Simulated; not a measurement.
Li (Im-3m): PBEsol against r²SCAN

```
Li
1.0
    -1.71549    1.71549    1.71549
     1.71549   -1.71549    1.71549
     1.71549    1.71549   -1.71549
Li
1
Direct
  0.00000 0.00000 0.00000
```

This cell (20.19 Å³ an atom) was relaxed by PAW under PBEsol, and each functional gets its own cell relaxed so. Quantity: harmonic phonons by finite displacements (negative means unstable), on a 4×4×4 q mesh.

Runs: (1) PBEsol, all-electron LAPW, scalar-relativistic; k mesh 20×20×20, Fermi-Dirac smearing of 0.100 eV, basis error target 1 meV/atom. (2) r²SCAN, all-electron LAPW, scalar-relativistic; k mesh 20×20×20, Fermi-Dirac smearing of 0.100 eV, basis error target 1 meV/atom.

Under PBEsol: highest mode = 333 cm⁻¹, lowest at N = 57.0 cm⁻¹, lowest at P = 265 cm⁻¹, lowest at H = 333 cm⁻¹, Grüneisen γ (heat-capacity mean at 300 K) = 0.73.

Problem. Which way does r²SCAN move the volume, and by how much?

Solution. a = 3.477 Å, 21.02 Å³ an atom: 4.1 % larger.

Problem. What does r²SCAN give for these quantities?

Solution. 

```csv
quantity,PBEsol,r²SCAN,change
highest mode,333 cm⁻¹,332 cm⁻¹,under 1 %
lowest at N,57.0 cm⁻¹,57.2 cm⁻¹,under 1 %
lowest at P,265 cm⁻¹,268 cm⁻¹,+1 %
lowest at H,333 cm⁻¹,332 cm⁻¹,under 1 %
Grüneisen γ (heat-capacity mean at 300 K),0.73,0.71,-2 %
```

Known limits: responses of metals move with mesh and smearing.

Wall time of the runs, where recorded: r2SCAN phonon run, 2.2 min on 2 threads of Intel Xeon 6975P-C (Granite Rapids); PBEsol phonon run, 2.9 min on 2 threads of Intel Xeon Platinum 8488C (Sapphire Rapids). Each time covers all that its run computed. The hosts were shared, so the times are rough. The program was a development build.
